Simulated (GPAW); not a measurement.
TiP:

```
CELL_PARAMETERS angstrom
4.23391 0.00000 0.00000
-2.11696 3.66667 0.00000
0.00000 0.00000 4.87092
ATOMIC_POSITIONS crystal
Ti 0.33333 0.66667 0.25000
Ti 0.66667 0.33333 0.75000
P 0.66667 0.33333 0.25000
P 0.33333 0.66667 0.75000
```

The cell comes from a database or a generator and needn't be the stable form of this composition.

Program: GPAW 26.7.0. Alike in all runs: no spin polarisation; cell as given; cutoff (eV) 600; smearing fermi-dirac 0.05 eV.

Problem. Order these runs on this cell by their pressure, lowest first.
A. level LDA; potentials or basis the program's PAW data sets (release 1.2.1) made for this functional, pw; k mesh 6 × 6 × 5; band path GMKGALHA,LM,KH; band points 60
B. level PBEsol+U; potentials or basis PAW data sets generated in the run's folder for this functional, pw; U Ti d U = 8 eV; k mesh 6 × 6 × 5; band path GMKGALHA,LM,KH; band points 100
C. level PBEsol+U; potentials or basis PAW data sets generated in the run's folder for this functional, pw; U Ti d U = 6 eV; k mesh 6 × 6 × 5; band path GMKGALHA,LM,KH; band points 100
D. level r2SCAN; potentials or basis GPAW PAW data sets (gpaw-data 1.2.1), pw; k mesh 6 × 6 × 5; band path GMKGALHA,LM,KH; band points 60
E. level PBEsol; potentials or basis PAW data sets generated in the run's folder for this functional, pw; k mesh 7 × 7 × 6

Solution. A (-6.3 GPa), E (-3.5 GPa), D (-0.8 GPa), C (1.6 GPa), B (3.9 GPa).

Caveats: U without spin polarisation on a metal has little footing (some runs); the U is typed as a test and isn't derived for this compound (some runs); the PAW data sets were made with another functional, which shifts forces and pressure a little (some runs).

Not every run made on this cell is shown here.

Wall-clock times with 4 atoms in the input: PBEsol single point, 53 s; LDA band structure, 68 s; PBEsol+U band structure (2 runs), 2.4 to 2.7 min each; r2SCAN band structure, 5.8 min. They ran on one thread of various AMD EPYC and Arm Neoverse processors. This isn't a like-for-like benchmark. The hosts were shared with other jobs, which can slow a run.
